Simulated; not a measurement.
# MgRh: distorted cells

Computed with DFT PBEsol, scalar-relativistic, plane waves, PAW.

Cutoff 420 eV; k points 14×14×14 on the computed 2-atom cell (Γ-centred); Gaussian smearing, width 0.10 eV; no spin polarisation.

Reference cell:

```yaml
crystal:
  lattice:
    - [3.09920, 0.00000, 0.00000]
    - [0.00000, 3.09920, 0.00000]
    - [0.00000, 0.00000, 3.09920]
  atoms:
    - { symbol: Mg, position: [0.00000, 0.00000, 0.00000] }
    - { symbol: Rh, position: [0.50000, 0.50000, 0.50000] }
```

Each variant moves atoms of this cell by the vectors given, if any (Å), and then applies a symmetric strain (tensor components, Cartesian axes). The reference cell isn't relaxed at this level. Energies are per atom at zero smearing, counted from the lowest variant. Pressure is positive in compression.

1. strain (xx yy zz yz xz xy, %) -0.19 -0.19 -0.19 0.00 0.00 0.00
2. strain (xx yy zz yz xz xy, %) -1.10 -1.10 -1.10 0.00 0.00 0.00
3. strain (xx yy zz yz xz xy, %) -2.02 -2.02 -2.02 0.00 0.00 0.00

| result | ΔE (meV/atom) | P (GPa) |
| --- | --- | --- |
| A | 1.0 | 2.26 |
| B | 0.0 | -1.29 |
| C | 11.6 | 6.38 |

**Question.** Which variant gave which result?

**Answer.** A is 2, B is 1, C is 3. The pressure falls as the cell grows: from the smallest volume to the largest the variants are 3, 2, 1.

Cost: 3 timed runs behind this (PBEsol single point; inputs of 2 atoms) took 3.6 to 4.9 s of wall time each, on one thread (processor not recorded). Launch command: `dft run input.yaml --threads 1 --pin off --max-ram 1331MiB --backend cpu --events-out ev --progress --plain --runs-dir out`. The program was a development build.
